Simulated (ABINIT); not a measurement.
Crystal: HfBe2.

```
CELL_PARAMETERS angstrom
3.77950 0.00000 0.00000
-1.88975 3.27314 0.00000
0.00000 0.00000 3.16996
ATOMIC_POSITIONS crystal
Hf 0.00000 0.00000 0.00000
Be 0.66667 0.33333 0.50000
Be 0.33333 0.66667 0.50000
```

The cell comes from a database or a generator and needn't be the stable form of this composition.

- Program: ABINIT 10.8.3 (patched build)
- Task: relaxation of cell and atoms
- Functional: PBEsol
- Potentials or basis: JTH PAW PBE v2.0
- Cutoff: 517 eV
- k mesh: 6 × 6 × 6
- Occupations: fermi-dirac, width 0.05 eV
- Spin: no spin polarisation

At the start: pressure -2.3 GPa; volume 13.07 Å³/atom.

Problem. How do energy, volume and symmetry change on relaxing?

Solution. Over 6 steps the energy falls by 2.4 meV/atom and the volume is 12.85 Å³/atom (-1.7 %); space group P6/mmm (No. 191, to 0.05 Å).

The path:
| step | energy change (eV) | largest force (eV/Å) | pressure (GPa) | volume (Å³) |
| --- | --- | --- | --- | --- |
| 1 | 0.0000 | 0.0000 | -2.30 | 39.22 |
| 2 | -0.0039 | 0.0000 | -1.40 | 38.94 |
| 3 | -0.0068 | 0.0000 | 0.23 | 38.47 |
| 4 | -0.0069 | 0.0000 | 0.22 | 38.47 |
| 5 | -0.0073 | 0.0000 | 0.01 | 38.54 |
| 6 | -0.0073 | 0.0000 | 0.00 | 38.54 |

Final structure:
```yaml
crystal:
  lattice:
    - [3.77476, 0.00000, 0.00000]
    - [-1.88738, 3.26904, 0.00000]
    - [0.00000, 0.00000, 3.12345]
  atoms:
    - { symbol: Hf, position: [0.00000, 0.00000, 0.00000] }
    - { symbol: Be, position: [0.66667, 0.33333, 0.50000] }
    - { symbol: Be, position: [0.33333, 0.66667, 0.50000] }
```

Caveat: the PAW data sets were made with another functional, which shifts forces and pressure a little.

The PBEsol cell relaxation behind this (3 atoms in its input) took 97 s on one thread of Arm Neoverse V1. Launch command: `abinit run.abi > log 2>&1`. The host was shared with other jobs, which can slow a run.
